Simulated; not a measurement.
**What is wrong with this input? (Al3GaN4)**

Intended: Al3GaN4, PBE, plane waves and PAW. The input:

```yaml
crystal:
  lattice:
    - [8.317516691, 0.0, 0.0]
    - [0.0, 8.317516691, 0.0]
    - [0.0, 0.0, 8.317516691]
  atoms:
    - { symbol: Al, position: [0.5, 0.5, 0.0] }
    - { symbol: Al, position: [0.5, 0.0, 0.5] }
    - { symbol: Al, position: [0.0, 0.5, 0.5] }
    - { symbol: Ga, position: [0.0, 0.0, 0.0] }
    - { symbol: "N", position: [0.74416343, 0.74416343, 0.25583657] }
    - { symbol: "N", position: [0.74416343, 0.25583657, 0.74416343] }
    - { symbol: "N", position: [0.25583657, 0.74416343, 0.74416343] }
    - { symbol: "N", position: [0.25583657, 0.25583657, 0.25583657] }
basis:
  ecutwfc: 420
kpoints:
  mp_grid: { grid: [4, 4, 4] }
hamiltonian:
  xc: pbe
scf:
  occupations: { method: gaussian, width: 0.1 }
  max_iter: 71
output:
  forces: true
  stress: true
  eigenvalues: true
```

Command:

```bash
dft run input.yaml --threads 2 --pin off --max-ram 5120MiB --backend cpu --events-out ev --progress --plain --runs-dir out
```

From the log (HF is the Harris–Foulkes energy, dr2 the density residual in eV):

```text
Pseudopotential: Al, paw, valence charge 3, recommended cutoff 420 eV (normal)
Pseudopotential: Ga, paw, valence charge 13, recommended cutoff 420 eV (normal)
Pseudopotential: N, paw, valence charge 5, recommended cutoff 420 eV (normal)
Crystal: 8 atoms, lattice volume = 575.415 Å³
Basis set: ecut = 420 eV, 11123 PW (Γ), exchange–correlation on 120×120×120 points (8 copies of the dense FFT grid, shifted against one another)
Bands: 29, of which v1, the nominal top of the filled ones, is band 21 counted from 1 (20 counted from 0)
Symmetry: 24 space group operations
Space group: P-43m (ITA 215), of the structure as read, at distance tolerance 8.3e-5 Å
k-points: 10 of 64 (time reversal used)
Initial density: superposition of atomic densities, corrected by the library's trained network
SCF iter   1: HF=-6899.039297 eV  Δρ=5.08e-3  dr2=2.69e-1
SCF iter   2: HF=-6899.023257 eV  Δρ=5.88e-3  dr2=7.31e-2
SCF iter   3: HF=-6899.029969 eV  Δρ=4.73e-3  dr2=6.46e-2
SCF iter   4: HF=-6899.022067 eV  Δρ=5.37e-4  dr2=4.31e-3
   ...
SCF iter   7: HF=-6899.023149 eV  Δρ=2.10e-5  dr2=3.94e-6
SCF iter   8: HF=-6899.022995 eV  Δρ=6.02e-6  dr2=2.71e-7
SCF iter   9: F=-6899.022995 eV  HF=-6899.022995 eV  Δρ=2.07e-6  dr2=2.10e-8
SCF 1 converged in 9 iterations: F = -6899.022995 eV  dr2 = 2.10e-8
SCF converged after 9 iterations
Free energy (F): -6899.022995 eV
E sigma→0 (E₀):  -6898.942887 eV
Entropy (-TS):   -0.160218 eV (-20.027 meV/atom)
Fermi energy:    -2.587803 eV
--- Forces (eV/Å), atoms counted from 1 ---
  atom   1  Al    -0.00000000     0.00000000    -0.00000000
  atom   2  Al    -0.00000000    -0.00000000     0.00000000
  atom   3  Al    -0.00000000    -0.00000000     0.00000000
  atom   4  Ga    -0.00000000     0.00000000     0.00000000
  atom   5  N     -0.06060968    -0.06060968     0.06060968
  atom   6  N     -0.06060968     0.06060968    -0.06060968
  atom   7  N      0.06060968    -0.06060968    -0.06060968
  atom   8  N      0.06060968     0.06060968     0.06060968
--- Stress (GPa, compression-positive) ---
       -3.334402       0.000000       0.000000
        0.000000      -3.334402      -0.000000
        0.000000      -0.000000      -3.334402
  P = ⅓ Tr σ = -3.3344 GPa (-33.344 kbar)
```

Question: The run finished without an error. What is wrong all the same?

Answer: The fault is lattice vectors in bohr read as angstrom. Every length is 1.89 times too long, so the atoms are nearly free. The cure is the vectors in angstrom.

Mended input, as a difference (which also takes the mesh and smearing and iteration limit of the reference run):

```diff
 crystal:
   lattice:
-    - [8.317516691, 0.0, 0.0]
-    - [0.0, 8.317516691, 0.0]
-    - [0.0, 0.0, 8.317516691]
+    - [4.40143853, 0.0, 0.0]
+    - [0.0, 4.40143853, 0.0]
+    - [0.0, 0.0, 4.40143853]
 kpoints:
-  mp_grid: { grid: [4, 4, 4] }
+  mp_grid: { grid: [6, 6, 6] }
 scf:
-  occupations: { method: gaussian, width: 0.1 }
-  max_iter: 71
+  occupations: { method: gaussian, width: 0.02 }
```

Result of the mended run: a pressure of 4.99 GPa, a largest force of 0.022 eV/Å, a gap on the mesh of 3.46 eV. The faulty run's energy lay 5.19 eV per atom higher.

The mended run took 6 s on 2 threads of Intel(R) Xeon(R) Processor @ 2.50GHz (Skylake/Cascade Lake) (shared host), peak memory 0.37 GiB.